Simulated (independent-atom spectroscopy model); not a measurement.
Calculated thin-foil intensities (RBEB ionisation, xraylib yields and rates) for an ideal detector. Only a fixed set of main lines is modelled (Kα, Kβ; from Sc Lℓ, Lη, Lα, Lβ1-4,6,15, Lγ1-3; from Gd Mα and Mβ, which are rough), and Siegbahn partners within 80 eV are merged at their weighted mean. Lines under 0.5 % are left out. Conditions: 200 keV beam, spectrum up to 10 keV.

Question: Which composition gives this spectrum?

```
energy (keV)  relative intensity
       0.525               100.0
       1.254                16.6
       2.010                58.2
       2.136                 2.6
       3.313                21.5
       3.590                 2.5
```

In this model the signal per atom, relative to the largest, is 0.517 for the peak at 0.525, 0.773 for the peak at 1.254, 0.903 for the peak at 2.010, 1.00 for the peak at 3.313.

A. K₂Mg₂P₆O₉
B. KMg₂P₂O₈
C. KMgP₃O₉
D. K₂Mg₂P₆O₁₁

Answer: C. Assignments: 0.525 O Kα1,2, 1.254 Mg Kα1,2, 2.010 P Kα1,2, 2.136 P Kβ1,3, 3.313 K Kα1,2, 3.590 K Kβ1,3. Intensity over signal per atom gives O 100.0/0.517 ≈ 190, Mg 16.6/0.773 ≈ 21, P 58.2/0.903 ≈ 64, K 21.5/1.00 ≈ 21, in the ratio 9 : 1 : 3 : 1.
